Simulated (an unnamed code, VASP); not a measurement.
**NiTe2: VASP beside the unnamed code**

One calculation is typed for both programs; each brings its own data sets. How far apart do they land? The cell is taken from a series of runs on this material, whose earlier steps may have relaxed, scaled, displaced or heated it; both programs get it as it stands.

Program: the unnamed code. Level of theory: plane waves, with VASP 6.6.1 beside it; r2SCAN. Results are calculated unless marked as measured.

## (1) Starting point

The structure is cubic, space group Pa-3 (No. 205). Conventional cell: a = 6.384 Å, b = 6.384 Å, c = 6.384 Å, α = 90.00°, β = 90.00°, γ = 90.00°. Nearest to Ni lie 6 Te at 2.63 Å. Nearest to Te lie 3 Ni at 2.63 Å and 1 Te at 2.98 Å. Farther neighbours and most contacts between anions are not listed.

As a file:

```cif
data_structure
_symmetry_space_group_name_H-M 'Pa-3'
_symmetry_Int_Tables_number 205
_cell_length_a 6.3843
_cell_length_b 6.3843
_cell_length_c 6.3843
_cell_angle_alpha 90.000
_cell_angle_beta 90.000
_cell_angle_gamma 90.000
_cell_volume 260.22
loop_
_atom_site_label
_atom_site_type_symbol
_atom_site_symmetry_multiplicity
_atom_site_Wyckoff_symbol
_atom_site_fract_x
_atom_site_fract_y
_atom_site_fract_z
_atom_site_occupancy
Ni1 Ni 4 a 0.50000 0.50000 0.00000 1
Te1 Te 8 c 0.13479 0.86521 0.36521 1
```

## (2) VASP: relaxation of cell and atoms, r2SCAN

The relaxed volume is the usual yardstick between codes: in a stiff, nearly cubic crystal its relative difference is about their pressure difference at one cell divided by the bulk modulus.

Lines of VASP's logs that name or quote its potential files are left out.

INCAR

```
SYSTEM = NiTe2
PREC = Accurate
ENCUT = 660
EDIFF = 1E-07
NELM = 120
ISMEAR = 0
SIGMA = 0.01
LREAL = .FALSE.
ALGO = Normal
METAGGA = R2SCAN
LASPH = .TRUE.
NBANDS = 56
LORBIT = 11
LWAVE = .FALSE.
LCHARG = .FALSE.
ISIF = 3
IBRION = 2
NSW = 80
EDIFFG = -0.005
GGA_COMPAT = .FALSE.
NELMIN = 4
LMIXTAU = .TRUE.
KPAR = 2
```

POSCAR

```
NiTe2
1.0
    6.3843360000      0.0000000000      0.0000000000
    0.0000000000      6.3843360000      0.0000000000
    0.0000000000      0.0000000000      6.3843360000
Ni Te
4 8
Direct
    0.5000000000      0.5000000000      0.0000000000
    0.5000000000      0.0000000000      0.5000000000
    0.0000000000      0.5000000000      0.5000000000
    0.0000000000      0.0000000000      0.0000000000
    0.1347884494      0.8652115506      0.3652115506
    0.8652115506      0.3652115506      0.1347884494
    0.3652115506      0.1347884494      0.8652115506
    0.6347884494      0.6347884494      0.6347884494
    0.8652115506      0.1347884494      0.6347884494
    0.1347884494      0.6347884494      0.8652115506
    0.6347884494      0.8652115506      0.1347884494
    0.3652115506      0.3652115506      0.3652115506
```

KPOINTS

```
Automatic mesh
0
Gamma
6 6 6
0 0 0
```

PAW data sets: Ni and Te (PBE family, release 64).

The run is started by

```bash
mpirun -np 2 vasp_std
```

Numbers of over 12 decimals in the logs are rounded to 6 here.

The program printed:

```text
[banner, memory and clock lines left out]
running    2 mpi-ranks, on    1 nodes
 distrk:  each k-point on    1 cores,    2 groups
 distr:  one band on    1 cores,    1 groups

 POSCAR found type information on POSCAR NiTe
 POSCAR found :  2 types and      12 ions
|                                                                             |
|               ----> ADVICE to this user running VASP <----                  |
|                                                                             |
|     You enforced a specific xc type in the INCAR file but a different       |
|     [... a line on the potential file left out ...]
|     I HOPE YOU KNOW WHAT YOU ARE DOING!                                     |
|                                                                             |

 LDA part: xc-table for (None), standard interpolation
 POSCAR, INCAR and KPOINTS ok, starting setup
 FFT: planning ... GRIDC
 FFT: planning ... GRID_SOFT
 FFT: planning ... GRID
 WAVECAR not read
 entering main loop
       N       E                     dE             d eps       ncg     rms          rms(c)
DAV:   1     0.524248455129E+03    0.52425E+03   -0.41636E+04  2688   0.187E+03
DAV:   2    -0.181802270771E+03   -0.70605E+03   -0.68381E+03  2760   0.403E+02
DAV:   3    -0.264399256981E+03   -0.82597E+02   -0.78449E+02  3224   0.149E+02
DAV:   4    -0.268436884844E+03   -0.40376E+01   -0.39910E+01  3088   0.306E+01
DAV:   5    -0.268568769491E+03   -0.13188E+00   -0.13182E+00  3432   0.595E+00    0.253E+01
DAV:   6    -0.269839346182E+03   -0.12706E+01   -0.90215E+01  3024   0.118E+02    0.357E+01
DAV:   7    -0.254309021667E+03    0.15530E+02   -0.23076E+01  3264   0.808E+01    0.125E+01
DAV:   8    -0.253786276238E+03    0.52275E+00   -0.13054E+01  3808   0.370E+01    0.104E+01
DAV:   9    -0.252444290455E+03    0.13420E+01   -0.32795E+00  3656   0.193E+01    0.268E+00
DAV:  10    -0.253004815643E+03   -0.56053E+00   -0.34534E-01  3024   0.295E+00    0.210E+00
DAV:  11    -0.252876068107E+03    0.12875E+00   -0.61063E-02  2904   0.115E+00    0.127E+00
DAV:  12    -0.253091363669E+03   -0.21530E+00   -0.27076E-01  2880   0.261E+00    0.391E-01
DAV:  13    -0.253096882464E+03   -0.55188E-02   -0.11751E-02  3056   0.572E-01    0.145E-01
DAV:  14    -0.253091049619E+03    0.58328E-02   -0.31311E-03  2984   0.249E-01    0.210E-01
DAV:  15    -0.253097321725E+03   -0.62721E-02   -0.37459E-03  2856   0.276E-01    0.125E-01
DAV:  16    -0.253098337563E+03   -0.10158E-02   -0.87959E-04  3136   0.129E-01    0.459E-02
DAV:  17    -0.253098346684E+03   -0.91207E-05   -0.35077E-05  2992   0.288E-02    0.390E-02
DAV:  18    -0.253098374498E+03   -0.27815E-04   -0.11248E-05  3056   0.141E-02    0.352E-02
DAV:  19    -0.253098397405E+03   -0.22906E-04   -0.17670E-05  2840   0.222E-02    0.649E-02
DAV:  20    -0.253098404922E+03   -0.75169E-05   -0.96965E-06  3272   0.172E-02    0.726E-02
DAV:  21    -0.253098406246E+03   -0.13247E-05   -0.12074E-06  3632   0.808E-03    0.796E-02
DAV:  22    -0.253098406335E+03   -0.88980E-07   -0.15859E-07  1752   0.227E-03
   1 F= -.25309841E+03 E0= -.25309841E+03  d E =-.253098E+03
[...]
2 F= -.25309858E+03 E0= -.25309858E+03  d E =-.176082E-03
[...]
3 F= -.25309858E+03 E0= -.25309858E+03  d E =-.178241E-03
[...]
4 F= -.25309868E+03 E0= -.25309868E+03  d E =-.986847E-04
 trial-energy change:   -0.000099  1 .order   -0.000094   -0.000121   -0.000067
 step:   1.6444(harm=  2.1913)  dis= 0.00099  next Energy=  -253.098707 (dE=-0.122E-03)
 bond charge predicted
       N       E                     dE             d eps       ncg     rms          rms(c)
DAV:   1    -0.253098703493E+03   -0.20186E-04   -0.18029E-03  2736   0.141E-01    0.200E-02
DAV:   2    -0.253098717662E+03   -0.14170E-04   -0.99485E-05  2976   0.472E-02    0.781E-03
DAV:   3    -0.253098718652E+03   -0.98983E-06   -0.72925E-06  3408   0.343E-02    0.107E-02
DAV:   4    -0.253098718641E+03    0.11521E-07   -0.25764E-06  3016   0.236E-02    0.512E-03
DAV:   5    -0.253098718919E+03   -0.27856E-06   -0.34297E-07  2216   0.317E-03    0.139E-03
DAV:   6    -0.253098718870E+03    0.48884E-07   -0.70346E-08  1520   0.341E-03
   5 F= -.25309872E+03 E0= -.25309872E+03  d E =-.134294E-03
 curvature:  -1.27 expect dE=-0.195E-04 dE for cont linesearch -0.708E-05
 trial: gam=-0.21155 g(F)=  0.514E-05 g(S)=  0.102E-04 ort = 0.317E-04 (trialstep = 0.112E+01)
 search vector abs. value=  0.100E-04
 reached required accuracy - stopping structural energy minimisation
```

OUTCAR, selected parts (step 2):

```text
ion  position               nearest neighbor table
   1  0.500  0.500  0.000-   8 2.63  12 2.63   6 2.63  10 2.63  11 2.63   7 2.63
   2  0.500  0.000  0.500-   7 2.63  11 2.63   8 2.63   9 2.63   5 2.63  12 2.63
   3  0.000  0.500  0.500-   6 2.63  10 2.63   8 2.63   9 2.63   5 2.63  12 2.63
   4  0.000  0.000  0.000-   5 2.63   9 2.63   7 2.63   6 2.63  10 2.63  11 2.63
   5  0.135  0.865  0.365-   4 2.63   3 2.63   2 2.63   9 2.98  10 3.51  11 3.51  12 3.51  10 3.51
                            12 3.51  11 3.51
   6  0.865  0.365  0.135-   3 2.63   1 2.63   4 2.63  10 2.98   9 3.51  11 3.51  12 3.51   9 3.51
                            11 3.51  12 3.51
   7  0.365  0.135  0.865-   2 2.63   1 2.63   4 2.63  11 2.98  10 3.51   9 3.51  12 3.51  12 3.51
                            10 3.51   9 3.51
   8  0.635  0.635  0.635-   1 2.63   2 2.63   3 2.63  12 2.98  10 3.51  11 3.51   9 3.51  11 3.51
                             9 3.51  10 3.51
   9  0.865  0.135  0.635-   4 2.63   3 2.63   2 2.63   5 2.98   6 3.51   7 3.51   8 3.51   6 3.51
                             8 3.51   7 3.51
  10  0.135  0.635  0.865-   3 2.63   1 2.63   4 2.63   6 2.98   5 3.51   7 3.51   8 3.51   5 3.51
                             7 3.51   8 3.51
  11  0.635  0.865  0.135-   2 2.63   1 2.63   4 2.63   7 2.98   6 3.51   5 3.51   8 3.51   8 3.51
                             6 3.51   5 3.51
  12  0.365  0.365  0.365-   1 2.63   2 2.63   3 2.63   8 2.98   6 3.51   7 3.51   5 3.51   7 3.51
                             5 3.51   6 3.51

  LATTYP: Found a simple cubic cell.
 ALAT       =     6.3843360000

 Subroutine GETGRP returns: Found 24 space group operations
 (whereof  6 operations were pure point group operations)

The static configuration has the point symmetry S_6 .
 The point group associated with its full space group is T_h .

 Found     24 irreducible k-points:

   k-points           NKPTS =     24   k-points in BZ     NKDIM =     24   number of bands    NBANDS=     56

   dimension x,y,z NGX =    54 NGY =   54 NGZ =   54
   dimension x,y,z NGXF=   108 NGYF=  108 NGZF=  108

   ENCUT  =  660.0 eV  48.51 Ry    6.96 a.u.  13.37 13.37 13.37*2*pi/ulx,y,z

   NELECT =      88.0000    total number of electrons

 k-points in reciprocal lattice and weights: Automatic mesh
   0.00000000  0.00000000  0.00000000       0.005
   0.16666667  0.00000000  0.00000000       0.028
   0.33333333  0.00000000  0.00000000       0.028
   0.50000000  0.00000000  0.00000000       0.014
   0.16666667  0.16666667  0.00000000       0.056
   0.33333333  0.16666667  0.00000000       0.056
  -0.16666667  0.33333333  0.00000000       0.056
   0.50000000  0.16666667  0.00000000       0.028
  -0.16666667  0.50000000  0.00000000       0.028
[...]
0.50000000  0.50000000  0.33333333       0.028
   0.50000000  0.50000000  0.50000000       0.005

 average (electrostatic) potential at core
       1 -87.9445       2 -87.9445       3 -87.9445       4 -87.9445       5 -91.2835
       6 -91.2835       7 -91.2835       8 -91.2835       9 -91.2835      10 -91.2835
      11 -91.2835      12 -91.2835

 E-fermi :   8.8544

 k-point     1 :       0.0000    0.0000    0.0000
  band No.  band energies     occupation
    ...
     40       7.0658      2.00000
     41       7.7190      2.00000
     42       7.7190      2.00000
     43       7.7190      2.00000
     44       7.8218      2.00000
     45       9.6809      0.00000
     46       9.6809      0.00000
     47       9.6809      0.00000
     48      10.7424      0.00000
     49      10.7424      0.00000
    ...

 k-point     2 :       0.1667    0.0000    0.0000
  band No.  band energies     occupation
    ...
     40       7.4572      2.00000
     41       7.7084      2.00000
     42       7.7703      2.00000
     43       7.8094      2.00000
     44       8.0507      2.00000
     45       9.8066      0.00000
     46       9.8401      0.00000
     47       9.8832      0.00000
     48       9.9478      0.00000
     49      10.5601      0.00000
    ...

 k-point     3 :       0.3333    0.0000    0.0000
  band No.  band energies     occupation
    ...
     40       7.2962      2.00000
     41       7.8767      2.00000
     42       7.9980      2.00000
     43       7.9984      2.00000
     44       8.5120      2.00000
     45       9.4538      0.00000
     46       9.8099      0.00000
     47       9.9682      0.00000
     48      10.0676      0.00000
     49      10.2616      0.00000
    ...

  Total       -0.0291387     -0.0291387     -0.0291387     -0.0000000      0.0000000     -0.0000000
  in kB       -0.1791204     -0.1791204     -0.1791204     -0.0000000      0.0000000     -0.0000000
  external PRESSURE =      -0.1791204 kB  Pullay stress =       0.0000000 kB

  energy-cutoff  :      660.00
  volume of cell :      260.64
      direct lattice vectors                 reciprocal lattice vectors
     6.387707283  0.000000000 -0.000000000     0.156550693 -0.000000000 -0.000000000
     0.000000000  6.387707283  0.000000000    -0.000000000  0.156550693 -0.000000000
     0.000000000  0.000000000  6.387707283     0.000000000 -0.000000000  0.156550693

 POSITION                                       TOTAL-FORCE (eV/Angst)
 -----------------------------------------------------------------------------------
      3.19385      3.19385     -0.00000        -0.000000      0.000000      0.000000
      3.19385      0.00000      3.19385        -0.000000      0.000000      0.000000
      0.00000      3.19385      3.19385        -0.000000      0.000000      0.000000
      0.00000      0.00000      0.00000        -0.000000      0.000000      0.000000
      0.85957      5.52814      2.33429        -0.002108      0.002108      0.002108
      5.52814      2.33429      0.85957         0.002108      0.002108     -0.002108
      2.33429      0.85957      5.52814         0.002108     -0.002108      0.002108
      4.05342      4.05342      4.05342        -0.002108     -0.002108     -0.002108
      5.52814      0.85957      4.05342         0.002108     -0.002108     -0.002108
      0.85957      4.05342      5.52814        -0.002108     -0.002108      0.002108
      4.05342      5.52814      0.85957        -0.002108      0.002108     -0.002108
      2.33429      2.33429      2.33429         0.002108      0.002108      0.002108
 -----------------------------------------------------------------------------------
    total drift:                                0.000000      0.000000      0.000000

  FREE ENERGIE OF THE ION-ELECTRON SYSTEM (eV)
  ---------------------------------------------------
  free  energy   TOTEN  =      -253.0987188702 eV

  energy  without entropy=     -253.0987188523  energy(sigma->0) =     -253.09871886

 reached required accuracy - stopping structural energy minimisation

 total charge
# of ion       s       p       d       tot
------------------------------------------
    1        0.403   0.451   8.421   9.274
    2        0.403   0.451   8.421   9.274
    3        0.403   0.451   8.421   9.274
    4        0.403   0.451   8.421   9.274
    5        1.409   1.893   0.068   3.371
    6        1.409   1.893   0.068   3.371
    7        1.409   1.893   0.068   3.371
    8        1.409   1.893   0.068   3.371
    9        1.409   1.893   0.068   3.371
   10        1.409   1.893   0.068   3.371
   11        1.409   1.893   0.068   3.371
   12        1.409   1.893   0.068   3.371
--------------------------------------------------
tot         12.884  16.950  34.230  64.064

[... 3 further parts left out ...]
```

CONTCAR:

```
NiTe2
   1.00000000000000
     6.3877072834848558    0.0000000000000000   -0.0000000000000000
     0.0000000000000000    6.3877072834848567    0.0000000000000000
     0.0000000000000000    0.0000000000000000    6.3877072834848558
  Ni              Te
     4     8
Direct
     0.5000000000000000    0.5000000000000000    0.0000000000000000
     0.5000000000000000    0.0000000000000000    0.5000000000000000
     0.0000000000000000    0.5000000000000000    0.5000000000000000
     0.0000000000000000    0.0000000000000000    0.0000000000000000
     0.1345658370423196    0.8654341629576804    0.3654341629576804
     0.8654341629576804    0.3654341629576804    0.1345658370423196
     0.3654341629576804    0.1345658370423196    0.8654341629576804
     0.6345658370423196    0.6345658370423196    0.6345658370423196
     0.8654341629576804    0.1345658370423196    0.6345658370423196
     0.1345658370423196    0.6345658370423196    0.8654341629576804
     0.6345658370423196    0.8654341629576804    0.1345658370423196
     0.3654341629576804    0.3654341629576804    0.3654341629576804
```

This run has no spin polarisation, so a moment on Ni, if there is one, isn't seen.

[end of part 1 of 2]

[Lines on the potential files, build, host, timing and source positions are cut from VASP's logs without a mark.]

[Logs are printed without paths, hosts, clocks, repeated set-up lines and the standing remarks that a program may print on its own settings, such as how far it seeks lower states.]

[Hosts, paths, dates, database ids (printed as entryN), source tags and the programs' standing remarks are cut or masked in the printed files.]

[VASP runs that did not converge can be left out without a line of their own.]
